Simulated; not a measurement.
## Calculated O-17 NMR of the central transition for K2ThMo3O12

Cell: a measured structure from the Crystallography Open Database (COD) whose atoms were relaxed with PBE, the cell held.

```
CELL_PARAMETERS angstrom
8.82450 -6.07150 0.00000
8.82450 6.07150 0.00000
-1.45785 0.00000 5.16708
ATOMIC_POSITIONS crystal
K 0.78945 0.54513 0.42286
K 0.45487 0.21055 0.07714
K 0.21055 0.45487 0.57714
K 0.54513 0.78945 0.92286
Th 0.12838 0.87162 0.75000
Th 0.87162 0.12838 0.25000
Mo 0.35732 0.64268 0.25000
Mo 0.64268 0.35732 0.75000
Mo 0.95410 0.73190 0.10170
Mo 0.26810 0.04590 0.39830
Mo 0.04590 0.26810 0.89830
Mo 0.73190 0.95410 0.60170
O 0.96547 0.88600 0.34854
O 0.11400 0.03453 0.15146
O 0.03453 0.11400 0.65146
O 0.88600 0.96547 0.84854
O 0.36559 0.48576 0.06456
O 0.51424 0.63441 0.43544
O 0.63441 0.51424 0.93544
O 0.48576 0.36559 0.56456
O 0.80285 0.74645 0.88840
O 0.25355 0.19715 0.61160
O 0.19715 0.25355 0.11160
O 0.74645 0.80285 0.38840
O 0.99334 0.59246 0.25007
O 0.40754 0.00666 0.24993
O 0.00666 0.40754 0.74993
O 0.59246 0.99334 0.75007
O 0.23041 0.68467 0.46078
O 0.31533 0.76959 0.03922
O 0.76959 0.31533 0.53922
O 0.68467 0.23041 0.96078
O 0.92098 0.29755 0.10130
O 0.70245 0.07902 0.39870
O 0.07902 0.70245 0.89870
O 0.29755 0.92098 0.60130
```

Sites (sets of like atoms) are named by element and the number of their first atom in this list.

Method: Kohn–Sham DFT, PBE, plane waves and PAW, scalar-relativistic, 420 eV cutoff, Γ-centred 2×2×4 k-points, Fermi–Dirac smearing 0.02 eV.

O-17 has I = 5/2 and Q = -25.58 mb (Pyykkö 2018); at 14.1 T its Larmor frequency is ν₀ = 81.4 MHz. Only the quadrupole interaction is simulated: positions count from each site's isotropic chemical shift, and J coupling is left out, as are shift anisotropy and dipolar coupling, which fast spinning averages.

(1) Simulate the second-order pattern (fast magic-angle spinning, Gaussian broadening 0.05 kHz) of site O13 (1 Mo at 1.89 Å, 2 Th at 2.45–2.56 Å; also 1 Mo at 2.90 Å).

Answers

(1) The calculation gives C_Q = -2.23 MHz and η = 0.24, so ν_Q = 0.334 MHz and the centre of gravity lies at -4.59 ppm (-0.373 kHz).

| offset (kHz) | height |
| --- | --- |
| -0.9614 | 0 |
| -0.9208 | 4 |
| -0.8803 | 8 |
| -0.8397 | 8 |
| -0.7991 | 9 |
| -0.7586 | 9 |
| -0.7180 | 10 |
| -0.6774 | 13 |
| -0.6369 | 32 |
| -0.5963 | 53 |
| -0.5557 | 78 |
| -0.5152 | 89 |
| -0.4746 | 71 |
| -0.4340 | 63 |
| -0.3935 | 61 |
| -0.3529 | 61 |
| -0.3123 | 64 |
| -0.2718 | 72 |
| -0.2312 | 91 |
| -0.1906 | 100 |
| -0.1501 | 78 |
| -0.1095 | 60 |
| -0.0689 | 24 |
| -0.0284 | 1 |

At O13 V_zz points along its shortest bond, to Mo (within 9°).

Without spin–orbit coupling the gradients at and beside Th can be off by some per cent, at some sites by more.

A run of the calculation behind this (36 atoms in its input) took 6.3 min on one thread of Arm Neoverse V2. Launch command: `dft run input.yaml --threads 1 --pin off --max-ram 3072MiB --backend cpu --events-out ev --progress --plain --runs-dir out`. The host was shared with other jobs. The program was a development build.
